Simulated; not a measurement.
## How much do the gradients of AgBr with a Ag vacancy depend on the method?

Cell: a supercell of AgBr (space group P2_1/m) built from a structure deposited in the COD (listed for 9.0 GPa), with the ions relaxed around the defect (PBE).

Space group Pm (No. 6); a = 7.5820, b = 7.9680, c = 10.9920 Å, β = 97.05°.

| site | Wyckoff | site symmetry | x | y | z |
| --- | --- | --- | --- | --- | --- |
| Ag1 | 1a | m | 0.0821 | 0.0000 | 0.5982 |
| Ag2 | 1b | m | 0.0605 | 0.5000 | 0.0955 |
| Ag3 | 1b | m | 0.0681 | 0.5000 | 0.5954 |
| Ag4 | 1a | m | 0.5612 | 0.0000 | 0.0953 |
| Ag5 | 1a | m | 0.5679 | 0.0000 | 0.5948 |
| Ag6 | 1b | m | 0.5788 | 0.5000 | 0.1009 |
| Ag7 | 1b | m | 0.5800 | 0.5000 | 0.5982 |
| Ag8 | 2c | 1 | 0.4247 | 0.2523 | 0.3994 |
| Ag9 | 2c | 1 | 0.4283 | 0.2519 | 0.9072 |
| Ag12 | 2c | 1 | 0.9283 | 0.2446 | 0.3990 |
| Ag13 | 2c | 1 | 0.9332 | 0.2433 | 0.9094 |
| Br16 | 1a | m | 0.1630 | 0.0000 | 0.3574 |
| Br17 | 1a | m | 0.1594 | 0.0000 | 0.8638 |
| Br18 | 1b | m | 0.1583 | 0.5000 | 0.3600 |
| Br19 | 1b | m | 0.1594 | 0.5000 | 0.8582 |
| Br20 | 1a | m | 0.6582 | 0.0000 | 0.3605 |
| Br21 | 1a | m | 0.6554 | 0.0000 | 0.8561 |
| Br22 | 1b | m | 0.6658 | 0.5000 | 0.3623 |
| Br23 | 1b | m | 0.6658 | 0.5000 | 0.8608 |
| Br24 | 2c | 1 | 0.3308 | 0.2515 | 0.1382 |
| Br25 | 2c | 1 | 0.3413 | 0.2547 | 0.6390 |
| Br28 | 2c | 1 | 0.8401 | 0.2377 | 0.1367 |
| Br29 | 2c | 1 | 0.8412 | 0.2464 | 0.6385 |

One atom of each set is listed.

First run. Computed with an electronic-structure code: DFT, PBE, plane waves and PAW, scalar-relativistic, 420 eV cutoff, Γ-centred 3×3×2 k-points, Fermi–Dirac smearing 0.01 eV, cell charge -1.

```json
{"site": "Ag1", "V_zz (10²¹ V/m²)": "1.89", "η": "0.72"}
{"site": "Ag5", "V_zz (10²¹ V/m²)": "2.22", "η": "0.49"}
{"site": "Ag6", "V_zz (10²¹ V/m²)": "3.16", "η": "0.04"}
{"site": "Ag9", "V_zz (10²¹ V/m²)": "2.78", "η": "0.47"}
{"site": "Br16", "V_zz (10²¹ V/m²)": "-15.34", "η": "0.34"}
{"site": "Br17", "V_zz (10²¹ V/m²)": "-12.09", "η": "0.29"}
{"site": "Br18", "V_zz (10²¹ V/m²)": "-8.61", "η": "0.70"}
{"site": "Br19", "V_zz (10²¹ V/m²)": "-7.78", "η": "0.83"}
{"site": "Br20", "V_zz (10²¹ V/m²)": "-9.35", "η": "0.70"}
{"site": "Br21", "V_zz (10²¹ V/m²)": "-8.99", "η": "0.81"}
{"site": "Br24", "V_zz (10²¹ V/m²)": "-12.92", "η": "0.98"}
{"site": "Br25", "V_zz (10²¹ V/m²)": "-9.30", "η": "0.68"}
{"site": "Br28", "V_zz (10²¹ V/m²)": "13.05", "η": "0.89"}
{"site": "Br29", "V_zz (10²¹ V/m²)": "-9.56", "η": "0.64"}
```

Second run. The same atoms and settings, except that the functional is r2SCAN and the cutoff is 500 eV.

(1) What does the second run give?

Results:

(1) 

| site | V_zz | η | change of V_zz |
| --- | --- | --- | --- |
| Ag1 | 2.28 | 0.78 | +0.39 |
| Ag5 | 2.60 | 0.59 | +0.38 |
| Ag6 | 3.55 | 0.03 | +0.39 |
| Ag9 | 3.26 | 0.56 | +0.48 |
| Br16 | -13.85 | 0.34 | +1.49 |
| Br17 | -11.05 | 0.29 | +1.04 |
| Br18 | -7.73 | 0.68 | +0.88 |
| Br19 | -6.93 | 0.80 | +0.85 |
| Br20 | -8.47 | 0.65 | +0.88 |
| Br21 | -8.22 | 0.74 | +0.77 |
| Br24 | -11.48 | 0.98 | +1.44 |
| Br25 | -8.46 | 0.64 | +0.84 |
| Br28 | 11.60 | 0.88 | -1.45 |
| Br29 | -8.69 | 0.60 | +0.87 |

The largest change of V_zz is on Br16, from -15.34 to -13.85. In per cent, |V_zz| changes by +12 to +21 on Ag, -11 to -9 on Br (all sites that start above 0.5). The table leaves out 9 of the 23 sites, with |V_zz| up to 9.09; their tensors move by 0.86 at most along any direction. The statements above cover all sites.

The defect repeats with the cell of 31 atoms, so it feels its images: sites between two images don't show the values beside a lone defect, and zeros or small values of η there can come from the images' arrangement. Ag and Br carry a gradient in the pure host already, so the values there aren't the defect's effect alone. A uniform background compensates the cell's charge.
For the first run: Without spin–orbit coupling (the program notes it for Ag) the gradients can shift by some per cent, and by up to a factor of two, as the program warns. The cell keeps the host's lattice, where the PBE pressure is 9 GPa (in a charged cell this depends on the convention for the mean potential).
For the second run: Without spin–orbit coupling (the program notes it for Ag) the gradients can shift by some per cent, and by up to a factor of two, as the program warns. The cell keeps the host's lattice, where the r2SCAN pressure is 8 GPa (in a charged cell this depends on the convention for the mean potential).

Of two timed runs behind this (inputs of 31 atoms), the shorter needed 2.1 min of wall time and the longer 2.8 min, on 4 threads of Arm Neoverse V1. Launch command: `dft run input.yaml --threads 4 --pin off --max-ram 8192MiB --backend cpu --events-out ev --progress --plain --runs-dir out`. The machines were shared, and the program was a development build.
